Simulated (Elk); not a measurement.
Crystal: NiO.

```
Ni O
1.0
     0.00000    2.08590    2.08590
     2.08590    0.00000    2.08590
     2.08590    2.08590    0.00000
Ni O
1 1
Direct
  0.00000 0.00000 0.00000
  0.50000 0.50000 0.50000
```

Base run:

```yaml
Program: Elk 11.2.3 (patched build)
Functional: LDA
Potentials_or_basis: APW+lo
rgkmax: 8
k_mesh: 11 × 11 × 11
Occupations: fermi-dirac, width 0.05 eV
Spin: collinear spin, ferromagnetic start
Seed_fields_in_the_spheres: "[1.0, 0.0] a.u."
```

Its results: net moment 0.29 μB per cell; site moments Ni +0.25; O +0.04 μB.

Q: The run is repeated on the same cell with these changes: functional from LDA to TB-mBJ. What comes out?

A: Net moment -2.00 μB per cell; site moments Ni -1.82; O -0.20 μB.

Caveats: no other magnetic states were tried; some core charge leaks from the spheres; this is a model potential without an energy functional, so only levels have meaning (some runs); the moments came out against the seed fields (some runs); their overall sign has no meaning (some runs); a cell with one magnetic atom can't hold antiferromagnetic order, which such compounds often take (some runs).

Wall times with 2 atoms in the input: LDA band structure, 70 s; TB-mBJ band structure, 4.7 min. They ran on 4 threads of Intel Xeon Platinum 8488C (Sapphire Rapids). Launch command: `OMP_NUM_THREADS=4 elk`. The times give a sense of scale, and aren't a controlled comparison. The hosts were shared, so the times are rough.
